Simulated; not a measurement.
# TeRh: frozen-core PAW against all-electron methods

```
Te Rh
1.0
     3.99000    0.00000    0.00000
    -1.99500    3.45544    0.00000
     0.00000    0.00000    5.66000
Te Rh
2 2
Direct
  0.33333 0.66667 0.25000
  0.66667 0.33333 0.75000
  0.00000 0.00000 0.00000
  0.00000 0.00000 0.50000
```

Atoms are numbered in the order listed.

The conventional cell has a = 3.990 Å, b = 3.990 Å, c = 5.660 Å, α = 90.00°, β = 90.00°, γ = 120.00°. Around Te (atom 1) lie 6 Rh at 2.70 Å. Around Rh (atom 3) lie 6 Te at 2.70 Å and 2 Rh at 2.83 Å.

The cell comes from COD entry 9008916, which wasn't checked; take it as a given geometry.

Spin–orbit coupling is left out, though it moves levels of the heavy atoms by tenths of an eV or more.

All numbers are computed: DFT, PBE, PAW with the program's default frozen-core files, scalar-relativistic; DFT, PBE, all-electron LAPW, scalar-relativistic.

For PAW: a Γ-centred 10×10×6 k mesh, Fermi–Dirac smearing of 0.05 eV, cutoff 420 eV, no spin polarisation. LAPW targets a basis error of 1 meV/atom. The runs share mesh, smearing and spin set-up. Plane-wave (PAW) pressures include the program's estimate of the Pulay term.

Stress and pressure are positive in compression.

Levels count from the Fermi level.

PAW results:

| quantity | PAW |
| --- | --- |
| pressure (GPa) | 5.84 |
| stress xx (GPa) | 6.37 |
| stress zz (GPa) | 4.78 |
| highest filled level at L (eV) | -1.838 |
| lowest empty level at L (eV) | 0.276 |
| highest filled level at Γ (eV) | -0.977 |
| lowest empty level at Γ (eV) | 0.429 |
| highest filled level at H (eV) | -1.087 |
| lowest empty level at H (eV) | 2.963 |

**Question.** What does all-electron LAPW give for the same quantities?

**Answer.** 
```tsv
quantity	LAPW
pressure (GPa)	5.84
stress xx (GPa)	6.37
stress zz (GPa)	4.77
highest filled level at L (eV)	-1.837
lowest empty level at L (eV)	0.276
highest filled level at Γ (eV)	-0.979
lowest empty level at Γ (eV)	0.427
highest filled level at H (eV)	-1.087
lowest empty level at H (eV)	2.965
```

Run times: of two timed runs behind this (inputs of 4 atoms), the shorter took 37 s of wall time and the longer 2 min, on one thread of Arm Neoverse V2. Launch command: `dft run input.yaml --threads 1 --pin off --max-ram 4096MiB --backend cpu --events-out ev --progress --plain --runs-dir out`. The hosts were shared with other jobs. The program was a development build.
